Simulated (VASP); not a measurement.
# AlP: G0W0 on PBE, by tags set and frequency points

AlP, F-43m (no. 216), 2 atoms in the cell. PBE, GW; PAW potentials P_GW, Al_GW (PBE set).

| Tags set | Frequency points | Quasiparticle gap on the mesh (eV) | Gap of the starting point on the mesh (eV) | Quasiparticle gap at the zone centre (eV) | Starting gap at the zone centre (eV) | Correction of the gap between the band edges on the mesh (eV) | Time (s) |
|---|---|---|---|---|---|---|---|
| NOMEGA = 48, OMEGAMAX left out | 48 | 2.31 | 1.55 | 4.30 | 3.34 | 0.76 | 13 |
| NOMEGA = 48, OMEGAMAX = 30 | 48 | 2.35 | 1.55 | 4.34 | 3.34 | 0.80 | 13 |
| NOMEGA = 96, OMEGAMAX left out | 96 | 2.31 | 1.55 | 4.30 | 3.34 | 0.76 | 14 |
| NOMEGA = 96, OMEGAMAX = 30 | 96 | 2.31 | 1.55 | 4.29 | 3.34 | 0.76 | 14 |
| NOMEGA = 96, OMEGAMAX = 20 | 96 | 2.30 | 1.55 | 4.29 | 3.34 | 0.76 | 14 |
| NOMEGA = 96, OMEGAMAX = 60 | 96 | 2.35 | 1.55 | 4.34 | 3.34 | 0.80 | 14 |
| NOMEGA = 200, OMEGAMAX left out | 200 | 2.29 | 1.55 | 4.27 | 3.34 | 0.74 | 17 |
| NOMEGA = 200, OMEGAMAX = 30 | 200 | 2.30 | 1.55 | 4.29 | 3.34 | 0.75 | 17 |

Limits: the gaps are those between levels on the mesh, so a band edge that lies off it isn't seen.

## Input of the first row

INCAR.step1:
```
ALGO = Normal
EDIFF = 1E-8
ENCUT = 300
GGA = PE
ISMEAR = 0
KPAR = 4
LASPH = True
LCHARG = False
LREAL = False
LWAVE = True
NELM = 150
PREC = Accurate
SIGMA = 0.05
```

INCAR.step2, as INCAR.step1 but for:
```
- ALGO = Normal
- NELM = 150
+ ALGO = Exact
+ ISTART = 1
+ LOPTICS = True
+ NBANDS = 188
+ NELM = 1
```

INCAR.step3:
```
ALGO = EVGW0
ENCUT = 300
ENCUTGW = 160
GGA = PE
ISMEAR = 0
ISTART = 1
KPAR = 4
LASPH = True
LCHARG = False
LREAL = False
LWAVE = False
NBANDS = 188
NBANDSGW = 8
NELMGW = 1
NOMEGA = 48
PREC = Accurate
PRECFOCK = Fast
SIGMA = 0.05
```

KPOINTS:
```
k-points
0
Gamma
  4 4 4
```

POSCAR:
```
AlP
1.0
    0.0000000000      2.7255000000      2.7255000000
    2.7255000000      0.0000000000      2.7255000000
    2.7255000000      2.7255000000      0.0000000000
P Al
1 1
Direct
    0.7500000000      0.7500000000      0.7500000000
    0.0000000000      0.0000000000      0.0000000000
```

Commands (each step's output is kept before the next begins):
```
cat potpaw_PBE.64/P_GW/POTCAR potpaw_PBE.64/Al_GW/POTCAR > POTCAR
cp INCAR.step1 INCAR
mpirun -np 4 vasp_std > vasp.out
cp INCAR.step2 INCAR
mpirun -np 4 vasp_std > vasp.out
cp INCAR.step3 INCAR
mpirun -np 4 vasp_std > vasp.out
```

Changes of the last row against the first:
```
(step 3)
- NOMEGA = 48
+ NOMEGA = 200
+ OMEGAMAX = 30
```

VASP 6.6.1 took 13 s on 4 cores (Intel Xeon 6975P-C (Granite Rapids)), a shared host.
